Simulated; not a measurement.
LuAu, single run

The command:

```bash
dft run input.yaml --threads 1 --pin off --max-ram 2560MiB --backend cpu --events-out ev --progress --plain --runs-dir out
```

input.yaml:

```yaml
crystal:
  lattice:
    - [3.511503, 0.0, 0.0]
    - [0.0, 3.511503, 0.0]
    - [0.0, 0.0, 3.511503]
  atoms:
    - { symbol: Au, position: [0.0, 0.0, 0.0] }
    - { symbol: Lu, position: [0.5, 0.5, 0.5] }
  symmetry: { tolerance: 0.0003 }
kpoints:
  mp_grid: { grid: [5, 5, 5], shift: [0, 0, 0] }
magnetization:
  spin_polarized: false
scf:
  occupations: { method: fermi_dirac }
hamiltonian:
  pseudopotentials: { kind: paw }
  xc: pbe
basis:
  ecutwfc: "29.4 Ry"
output:
  forces: true
  stress: true
  eigenvalues: true
```

Origin of the cell: a database entry, scaled a little.

The smearing width isn't typed, so it takes its default of 0.1 eV.

Output (shortened):

```
SCF iter   1: F=—  HF=-27883.529765 eV  Δρ=1.60e-3  dr2=1.16e-3
SCF iter   2: F=—  HF=-27883.526457 eV  Δρ=9.32e-4  dr2=4.97e-4
SCF iter   3: F=—  HF=-27883.526332 eV  Δρ=6.01e-4  dr2=1.49e-4
SCF iter   4: F=—  HF=-27883.526302 eV  Δρ=2.88e-4  dr2=3.50e-5
SCF iter   5: F=—  HF=-27883.526295 eV  Δρ=6.23e-5  dr2=1.25e-6
SCF iter   6: F=—  HF=-27883.526294 eV  Δρ=1.11e-5  dr2=3.36e-8
SCF iter   7: F=-27883.526294 eV  HF=-27883.526294 eV  Δρ=2.29e-6  dr2=1.63e-9
SCF 1 converged in 7 iterations: F = -27883.526294 eV  dr2 = 1.63e-9
SCF converged after 7 iterations
Free energy (F): -27883.526294 eV
Harris-Foulkes:  -27883.526294 eV  (|F-HF|=5.58e-8)
Internal energy: -27883.497661 eV  (E = F + TS)
E sigma→0 (E₀):  -27883.511977 eV
Entropy (-TS):   -0.028633 eV (-14.317 meV/atom)
Fermi energy:    17.691210 eV
--- Per-component energies (eV) ---
  E_band       = -184.173946
  E_kinetic    = 1022.897411
  E_local      = -8145.090413  (includes V_loc(G=0)·N_el)
  E_nonlocal   = 646.900203
  E_hartree    = 3416.745124
  E_xc         = -447.753814
  E_vxc        = -535.569117  (∫ρ·V_xc dr)
  E_paw        = -17079.139372  (= ΣΔE_a)
  E_vpaw       = -6.802112  (= ΣTr[D̂ρ^β])
  E_aug_tail   = 0.001426  (compensation charges beyond the density's cutoff)
  E_ewald      = -7298.058227
  E_smearing   = -0.028633  (= −TS)
  Σ components = -27883.526294   (vs F -27883.526294, Δ=0.00e0)
--- Forces (eV/Å), atoms counted from 1 ---
  atom   1  Au    -0.000000     0.000000     0.000000
  atom   2  Lu     0.000000    -0.000000    -0.000000
  max |Σ_I F_I| component: 0.0 eV/Å
--- Stress (GPa, compression-positive) ---
        1.689474      -0.000000       0.000000
        0.000000       1.689474       0.000000
        0.000000       0.000000       1.689474
  P = ⅓ Tr σ = 1.6895 GPa (16.895 kbar)
```

Caveats: no spin-orbit coupling, though heavy elements are present; the cutoff lies below the datasets' advice; the k mesh is coarse if the cell is a metal.

It ran for 1 s of wall time on 1 CPU thread(s) of a shared host, from the program's own first density.
